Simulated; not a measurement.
Crystal: SiC (Moissanite 3C).

```
Si C
1.0
     0.00000    2.17900    2.17900
     2.17900    0.00000    2.17900
     2.17900    2.17900    0.00000
Si C
1 1
Cartesian
  0.0000 0.0000 0.0000
  3.2685 3.2685 3.2685
```

| Property | Result |
| --- | --- |
| Program | unnamed code |
| Task | relaxation of cell and atoms |
| Functional | BLYP |
| Potentials or basis | built-in PAW |
| Cutoff | 420 eV (not typed: the program's choice for these potentials) |
| k mesh | 10 × 10 × 10 |
| Occupations | fermi-dirac, width 0.05 eV |
| Spin | no spin polarisation |

At the start: volume 10.35 Å³/atom.

Task: How do energy, volume and symmetry change on relaxing?

Result: It ends after 7 steps and the volume is 10.73 Å³/atom (+3.7 %); space group F-43m (No. 216, to 0.05 Å).

Step by step:
```csv
step,energy change (eV),largest force (eV/Å),volume (Å³)
1,0.0000,0.0000,20.69
2,-0.0130,0.0000,21.08
3,-0.0164,0.0000,21.43
4,-0.0163,0.0000,21.45
5,-0.0183,0.0000,21.45
6,-0.0183,0.0000,21.47
7,-0.0183,0.0000,21.47
```

Final structure:
```
CELL_PARAMETERS angstrom
0.00000 2.20587 2.20587
2.20587 0.00000 2.20587
2.20587 2.20587 0.00000
ATOMIC_POSITIONS crystal
Si 0.00000 0.00000 0.00000
C 0.75000 0.75000 0.75000
```

Caveat: the plane-wave basis is chosen anew once the cell has moved, so the energies of steps on either side of that aren't comparable; the pressure holds a Pulay correction of +0.4 GPa for the finite cutoff; the PAW data sets come from PBE, with cores solved anew for the run's functional, which leaves a small shift of forces and pressure.

The BLYP cell relaxation behind this (2 atoms in its input) took 6.6 s of wall time on 2 threads of Intel Xeon at 2.7 GHz, with a peak memory of 0.31 GiB. Command: `dft run input.yaml --threads 2 --pin off --max-ram 5632MiB --backend cpu --events-out ev --progress --plain --runs-dir out`. The host was shared, and the program was a development build.
